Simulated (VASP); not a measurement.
# CuI (Marshite) (F-43m) in VASP: a series of runs

One crystal, CuI (Marshite), is run at these levels: TB-mBJ, LDA, PBE, r2SCAN; tasks: band structure, G0W0 quasiparticle levels.

Program: VASP 6.6.1. These are calculated values, not measurements. Logs are shortened: lines on timing, memory, paths and dates and some standing lists are left out, and cuts for length are marked.

### Step 1. The structure

Symmetry: F-43m, No. 216, cubic system. The conventional cell has a = 6.063 Å, b = 6.063 Å, c = 6.063 Å, α = 90.00°, β = 90.00°, γ = 90.00°. I (site symmetry -43m) has 4 Cu at 2.63 Å as nearest neighbours. Cu (site symmetry -43m) is surrounded by 4 I at 2.63 Å.

### Step 2. Band structure, TB-mBJ

Input file POSCAR:

```
CuI
1.0
    0.0000000000      3.0315000000      3.0315000000
    3.0315000000      0.0000000000      3.0315000000
    3.0315000000      3.0315000000      0.0000000000
I Cu
1 1
Direct
    0.0000000000      0.0000000000      0.0000000000
    0.7500000000      0.7500000000      0.7500000000
```

Input file INCAR.step1:

```
SYSTEM = CuI
ALGO = Normal ; EDIFF = 1E-5
ENCUT = 520 ; GGA = PE
ISIF = 2 ; ISMEAR = 0
LASPH = .True. ; LCHARG = .False.
LMAXMIX = 4 ; LREAL = .False.
LWAVE = .True. ; NELM = 80
PREC = Accurate ; SIGMA = 0.02
```

Input file INCAR.step2:

```
SYSTEM = CuI
ALGO = Normal ; EDIFF = 1E-6
ENCUT = 520 ; ISIF = 2
ISMEAR = 0 ; ISTART = 1
LASPH = .True. ; LCHARG = .False.
LMAXMIX = 4 ; LREAL = .False.
LWAVE = .False. ; METAGGA = MBJ
NELM = 80 ; PREC = Accurate
SIGMA = 0.02
```

Input file KPOINTS:

```
k-points
0
Gamma
  8 8 8
  0 0 0
```

Input file KPOINTS_OPT:

```
path GXWKGLUWLK,UX
10
line-mode
reciprocal
 0.0000000000  0.0000000000  0.0000000000  G
 0.5000000000  0.0000000000  0.5000000000  X

 0.5000000000  0.0000000000  0.5000000000  X
 0.5000000000  0.2500000000  0.7500000000  W

 0.5000000000  0.2500000000  0.7500000000  W
 0.3750000000  0.3750000000  0.7500000000  K

 0.3750000000  0.3750000000  0.7500000000  K
 0.0000000000  0.0000000000  0.0000000000  G

 0.0000000000  0.0000000000  0.0000000000  G
 0.5000000000  0.5000000000  0.5000000000  L

 0.5000000000  0.5000000000  0.5000000000  L
 0.6250000000  0.2500000000  0.6250000000  U

 0.6250000000  0.2500000000  0.6250000000  U
 0.5000000000  0.2500000000  0.7500000000  W

 0.5000000000  0.2500000000  0.7500000000  W
 0.5000000000  0.5000000000  0.5000000000  L

 0.5000000000  0.5000000000  0.5000000000  L
 0.3750000000  0.3750000000  0.7500000000  K

 0.6250000000  0.2500000000  0.6250000000  U
 0.5000000000  0.0000000000  0.5000000000  X
```

Potentials or basis: VASP PAW PBE potentials, release 64 (I, Cu).

The run is started by

```console
$ cat potpaw_PBE.64/I/POTCAR potpaw_PBE.64/Cu/POTCAR > POTCAR
$ cp INCAR.step1 INCAR
$ mpirun -np 1 vasp_std > vasp.out
$ cp INCAR.step2 INCAR
$ mpirun -np 1 vasp_std > vasp.out
```

OUTCAR:

```text
SYSTEM = CuI
   EDIFF = 1E-6
   ENCUT = 520
   ISIF = 2
   ISMEAR = 0
   ISTART = 1
   LASPH = .True.
   LREAL = .False.
   METAGGA = MBJ
   NELM = 80
   PREC = Accurate

 ion  position               nearest neighbor table
   1  0.000  0.000  0.000-   2 2.63   2 2.63   2 2.63   2 2.63
   2  0.750  0.750  0.750-   1 2.63   1 2.63   1 2.63   1 2.63

  LATTYP: Found a face centered cubic cell.
 ALAT       =     6.0630000000

  Lattice vectors:

 A1 = (   0.0000000000,   3.0315000000,   3.0315000000)
 A2 = (   3.0315000000,   0.0000000000,   3.0315000000)
 A3 = (   3.0315000000,   3.0315000000,   0.0000000000)

Analysis of symmetry for initial positions (statically):
=====================================================================
 Subroutine PRICEL returns:
 Original cell was already a primitive cell.

 Routine SETGRP: Setting up the symmetry group for a
 face centered cubic supercell.

 Subroutine GETGRP returns: Found 24 space group operations
 (whereof 24 operations were pure point group operations)
 out of a pool of 48 trial point group operations.

The static configuration has the point symmetry T_d .

Analysis of symmetry for dynamics (positions and initial velocities):
=====================================================================
 Subroutine PRICEL returns:
 Original cell was already a primitive cell.

 Routine SETGRP: Setting up the symmetry group for a
 face centered cubic supercell.

 Subroutine GETGRP returns: Found 24 space group operations
 (whereof 24 operations were pure point group operations)
 out of a pool of 48 trial point group operations.

The dynamic configuration has the point symmetry T_d .

 Subroutine INISYM returns: Found 24 space group operations
 (whereof 24 operations are pure point group operations),
 and found     1 'primitive' translations

----------------------------------------------------------------------------------------

                                     Primitive cell

  volume of cell :      55.7189

  direct lattice vectors                    reciprocal lattice vectors
     0.000000000  3.031500000  3.031500000    -0.164934851  0.164934851  0.164934851
     3.031500000  0.000000000  3.031500000     0.164934851 -0.164934851  0.164934851
     3.031500000  3.031500000  0.000000000     0.164934851  0.164934851 -0.164934851

  length of vectors
     4.287188414  4.287188414  4.287188414     0.285675541  0.285675541  0.285675541

  position of ions in fractional coordinates (direct lattice)
     0.000000000  0.000000000  0.000000000
     0.750000000  0.750000000  0.750000000

  ion indices of the primitive-cell ions
   primitive index   ion index
                 1           1
                 2           2

----------------------------------------------------------------------------------------

 KPOINTS: k-points

Automatic generation of k-mesh.
 Grid dimensions read from file:
 generate k-points for:    8    8    8

 Generating k-lattice:

  Cartesian coordinates                     Fractional coordinates (reciprocal lattice)
    -0.020616856  0.020616856  0.020616856     0.125000000  0.000000000  0.000000000
     0.020616856 -0.020616856  0.020616856     0.000000000  0.125000000  0.000000000
     0.020616856  0.020616856 -0.020616856     0.000000000  0.000000000  0.125000000

  Length of vectors
     0.035709443  0.035709443  0.035709443

  Shift w.r.t. Gamma in fractional coordinates (k-lattice)
     0.000000000  0.000000000  0.000000000

 Subroutine IBZKPT returns following result:
 ===========================================

 Found     29 irreducible k-points:

 Following reciprocal coordinates:
            Coordinates               Weight
  0.000000  0.000000  0.000000      1.000000
  0.125000  0.000000  0.000000      8.000000
  0.250000  0.000000  0.000000      8.000000
  0.375000  0.000000  0.000000      8.000000
  0.500000  0.000000  0.000000      4.000000
  0.125000  0.125000  0.000000      6.000000
[... 16 lines left out ...]
  0.500000  0.250000  0.125000     48.000000
 -0.375000  0.250000  0.125000     24.000000
 [... further k-points ...]
   k-points           NKPTS =     29   k-points in BZ     NKDIM =     29   number of bands    NBANDS=     13
   number of dos      NEDOS =    301   number of ions     NIONS =      2
   total plane-waves  NPLWV =  32768
   dimension x,y,z NGX =    32 NGY =   32 NGZ =   32
   dimension x,y,z NGXF=    64 NGYF=   64 NGZF=   64
   ions per type =               1   1
   NGX,Y,Z   is equivalent  to a cutoff of  12.41, 12.41, 12.41 a.u.
   NGXF,Y,Z  is equivalent  to a cutoff of  24.82, 24.82, 24.82 a.u.
 SYSTEM =  CuI
   PREC   = accura    normal or accurate (medium, high low for compatibility)
   ISTART =      1    job   : 0-new  1-cont  2-samecut
   ICHARG =      0    charge: 1-file 2-atom 10-const
   ISPIN  =      1    spin polarized calculation?
   LNONCOLLINEAR =      F non collinear calculations
   LSORBIT =      F    spin-orbit coupling
   LASPH  =      T    aspherical Exc in radial PAW
   ENCUT  =  520.0 eV  38.22 Ry    6.18 a.u.   7.97  7.97  7.97*2*pi/ulx,y,z
   NELM   =     80;   NELMIN=  2; NELMDL=  0     # of ELM steps
   EDIFF  = 0.1E-05   stopping-criterion for ELM
   LREAL  =      F    real-space projection
   EDIFFG = 0.1E-04   stopping-criterion for IOM
   NSW    =      0    number of steps for IOM
   IBRION =     -1    ionic relax: 0-MD 1-quasi-New 2-CG
   NFREE  =      0    steps in history (QN), initial steepest desc. (CG)
   ISIF   =      2    stress and relaxation
   ISYM   =      2    0-nonsym 1-usesym 2-fastsym
   POTIM  = 0.5000    time-step for ionic-motion
   TEBEG  =    0.0;   TEEND  =   0.0 temperature during run
   PSTRESS=    0.0 pullay stress
   NELECT =      18.0000    total number of electrons
   NUPDOWN=      -1.0000    fix difference up-down
   EMIN   =  10.00;   EMAX   =-10.00  energy-range for DOS
   EFERMI =   0.00;   METHOD = LEGACY
   ISMEAR =     0;   SIGMA  =   0.02  broadening in eV -4-tet -1-fermi 0-gaus
   EFERMI_NEDOS =   21; number of points for ismear=-14 and -15
   IALGO  =     38    algorithm
   IMIX   =      4    mixing-type and parameters
     AMIX     =   0.40;   BMIX     =  1.00
     AMIX_MAG =   1.60;   BMIX_MAG =  1.00
  volume/ion in A,a.u.               =      27.86       188.00
  Fermi-wavevector in a.u.,A,eV,Ry     =   1.123306  2.122741 17.168055  1.261816
  Thomas-Fermi vector in A             =   2.259971
   LORBIT       =      0    0 simple, 1 ext, 2 COOP (PROOUT), +10 PAW based schemes
   METAGGA = MBJ    functional components
   LHFCALC =     F    Hartree Fock is set to
   AEXX    =    0.0000 exact exchange contribution
   IVDW    =     0    specifies the selected vdW correction
   LEPSILON=     F    determine dielectric tensor
   LRPA    =     F    only Hartree local field effects (RPA)
 non-spin polarized calculation
 Gauss-broadening in eV      SIGMA  =   0.02
  energy-cutoff  :      520.00
  volume of cell :       55.72
 maximum number of plane-waves:      1524
   NGX = 15   NGY = 15   NGZ = 15

 number of electron      18.0000015 magnetization

 Free energy of the ion-electron system (eV)
  ---------------------------------------------------
  ext. energy  EPLUGINS =         0.00000000
  ---------------------------------------------------
  free energy    TOTEN  =       433.26025108 eV

  energy without entropy =      433.26025108  energy(sigma->0) =      433.26025108

 E-fermi :   5.1941     XC(G=0):  -7.6083

 val. band max:        5.0825850180   @ k =   0.0000   0.0000   0.0000
 cond. band min:       7.2707738899   @ k =   0.0000   0.0000   0.0000
 fundamental gap:      2.1881888719
 Fermi energy:         5.1940716190

 k-point     1 :       0.0000    0.0000    0.0000
  band No.  band energies     occupation
      1      -9.0737      2.00000
      2       1.3558      2.00000
      3       1.3558      2.00000
      4       1.3565      2.00000
      5       3.6050      2.00000
      6       3.6050      2.00000
      7       5.0819      2.00000
      8       5.0819      2.00000
      9       5.0826      2.00000
     10       7.2708      0.00000
     11      10.3868      0.00000
     12      10.3868      0.00000
     13      10.3922      0.00000

 k-point     2 :       0.1250    0.0000    0.0000
  band No.  band energies     occupation
      1      -9.0070      2.00000
      2       1.0783      2.00000
      3       1.3554      2.00000
      4       1.3559      2.00000
      5       3.5985      2.00000
      6       3.5986      2.00000
      7       4.6630      2.00000
      8       4.9908      2.00000
      9       4.9916      2.00000
     10       7.8113      0.00000
     11      10.3285      0.00000
     12      10.5954      0.00000
     13      10.6002      0.00000

 k-point     3 :       0.2500    0.0000    0.0000
  band No.  band energies     occupation
      1      -8.8371      2.00000
      2       0.4245      2.00000
      3       1.3518      2.00000
      4       1.3521      2.00000
      5       3.5943      2.00000
      6       3.5947      2.00000
      7       4.1062      2.00000
      8       4.7860      2.00000
      9       4.7871      2.00000
     10       8.2001      0.00000
     11      10.8940      0.00000
     12      10.8981      0.00000
     13      11.0625      0.00000

 k-point     4 :       0.3750    0.0000    0.0000
  band No.  band energies     occupation
      1      -8.6525      2.00000
      2      -0.2035      2.00000
      3       1.3447      2.00000
      4       1.3447      2.00000
      5       3.6114      2.00000
      6       3.6120      2.00000
      7       3.7631      2.00000
      8       4.5891      2.00000
      9       4.5904      2.00000
     10       8.0993      0.00000
     11      10.8646      0.00000
     12      10.8677      0.00000
     13      12.5496      0.00000

 k-point     5 :       0.5000    0.0000    0.0000
  band No.  band energies     occupation
      1      -8.5709      2.00000
      2      -0.4573      2.00000
      3       1.3405      2.00000
      4       1.3406      2.00000
      5       3.6273      2.00000
      6       3.6281      2.00000
      7       3.6493      2.00000
      8       4.5055      2.00000
      9       4.5070      2.00000
     10       8.0285      0.00000
     11      10.7913      0.00000
     12      10.7940      0.00000
     13      13.1890      0.00000
[... 257 lines left out ...]
 k-point    22 :       0.3750    0.2500    0.1250
  band No.  band energies     occupation
      1      -8.7059      2.00000
      2       0.2519      2.00000
      3       1.0967      2.00000
      4       1.3163      2.00000
      5       3.5317      2.00000
      6       3.6429      2.00000
      7       4.0410      2.00000
      8       4.2184      2.00000
      9       4.5941      2.00000
     10       9.1658      0.00000
     11       9.7283      0.00000
     12      11.0245      0.00000
     13      12.0716      0.00000

 k-point    23 :       0.5000    0.2500    0.1250
  band No.  band energies     occupation
      1      -8.5531      2.00000
      2      -0.0660      2.00000
      3       0.8855      2.00000
      4       1.2854      2.00000
      5       3.5490      2.00000
      6       3.6098      2.00000
      7       3.7812      2.00000
      8       4.0773      2.00000
      9       4.4056      2.00000
     10       9.2349      0.00000
     11      10.2050      0.00000
     12      11.0698      0.00000
     13      12.4179      0.00000

 k-point    24 :      -0.3750    0.2500    0.1250
  band No.  band energies     occupation
      1      -8.4865      2.00000
      2      -0.2021      2.00000
      3       0.8003      2.00000
      4       1.2646      2.00000
      5       3.5209      2.00000
      6       3.6075      2.00000
      7       3.7099      2.00000
      8       4.0751      2.00000
      9       4.2938      2.00000
     10       9.2097      0.00000
     11      10.1264      0.00000
     12      11.6539      0.00000
     13      12.7779      0.00000

 [... further k-points ...]

------------------------ aborting loop because EDIFF is reached ----------------------------------------

  FORCE on cell =-STRESS in cart. coord.  units (eV):
  Direction    XX          YY          ZZ          XY          YZ          ZX
  --------------------------------------------------------------------------------------
  -------------------------------------------------------------------------------------
  Total      -63.7300609    -63.7300609    -63.7300609      0.0000000      0.0000000     -0.0000000
  in kB    -1832.5346808  -1832.5346808  -1832.5346808      0.0000000      0.0000000     -0.0000000
  external PRESSURE =   -1832.5346808 kB  Pullay stress =       0.0000000 kB

 VOLUME and BASIS-vectors are now :
 -----------------------------------------------------------------------------
  energy-cutoff  :      520.00
  volume of cell :       55.72
      direct lattice vectors                 reciprocal lattice vectors
     0.000000000  3.031500000  3.031500000    -0.164934851  0.164934851  0.164934851
     3.031500000  0.000000000  3.031500000     0.164934851 -0.164934851  0.164934851
     3.031500000  3.031500000  0.000000000     0.164934851  0.164934851 -0.164934851

 POSITION                                       TOTAL-FORCE (eV/Angst)
 -----------------------------------------------------------------------------------
      0.00000      0.00000      0.00000        -0.000000     -0.000000     -0.000000
      4.54725      4.54725      4.54725         0.000000      0.000000      0.000000
 -----------------------------------------------------------------------------------
    total drift:                                0.000474      0.000474      0.000474

  FREE ENERGIE OF THE ION-ELECTRON SYSTEM (eV)
  ---------------------------------------------------
  free  energy   TOTEN  =       433.2602510801 eV

  energy  without entropy=      433.2602510801  energy(sigma->0) =      433.26025108
```

Run time: 1.9 min. Hardware: 1 thread of AMD EPYC 7R13 (Zen 3), shared host; peak memory 0.18 GiB.

Results:

| Quantity | Value |
| --- | --- |
| Band gap on the k mesh | 2.19 eV, direct |
| Band gap along the path | 2.19 eV, direct |

Levels at the corners of the path, in eV from the valence-band top:
| point | band 7 | band 8 | band 9 | band 10 | band 11 | band 12 |
| --- | --- | --- | --- | --- | --- | --- |
| Γ | 0.00 | 0.00 | 0.00 | 2.19 | 5.30 | 5.30 |
| X | -1.38 | -1.21 | -1.21 | 3.22 | 3.45 | 9.85 |
| X | -1.38 | -1.21 | -1.21 | 3.22 | 3.45 | 9.85 |
| W | -1.38 | -1.27 | -0.96 | 4.94 | 5.04 | 6.57 |
| W | -1.38 | -1.27 | -0.96 | 4.94 | 5.04 | 6.57 |
| K | -1.36 | -1.17 | -0.99 | 3.64 | 5.05 | 7.89 |
| K | -1.36 | -1.17 | -0.99 | 3.64 | 5.05 | 7.89 |
| Γ | 0.00 | 0.00 | 0.00 | 2.19 | 5.30 | 5.30 |
| Γ | 0.00 | 0.00 | 0.00 | 2.19 | 5.30 | 5.30 |
| L | -1.43 | -0.58 | -0.58 | 2.95 | 5.71 | 5.71 |
| L | -1.43 | -0.58 | -0.58 | 2.95 | 5.71 | 5.71 |
| U | -1.36 | -1.17 | -0.99 | 3.64 | 5.05 | 7.89 |
| U | -1.36 | -1.17 | -0.99 | 3.64 | 5.05 | 7.89 |
| W | -1.38 | -1.27 | -0.96 | 4.94 | 5.04 | 6.57 |
| W | -1.38 | -1.27 | -0.96 | 4.94 | 5.04 | 6.57 |
| L | -1.43 | -0.58 | -0.58 | 2.95 | 5.71 | 5.71 |
| L | -1.43 | -0.58 | -0.58 | 2.95 | 5.71 | 5.71 |
| K | -1.36 | -1.17 | -0.99 | 3.64 | 5.05 | 7.89 |
| U | -1.36 | -1.17 | -0.99 | 3.64 | 5.05 | 7.89 |
| X | -1.38 | -1.21 | -1.21 | 3.22 | 3.45 | 9.85 |

Caveat: the PAW data sets were made with another functional, which shifts forces and pressure a little; spin-orbit coupling is left out, which moves the levels of the heavy elements.

(Part 1 of 3 ends here.)
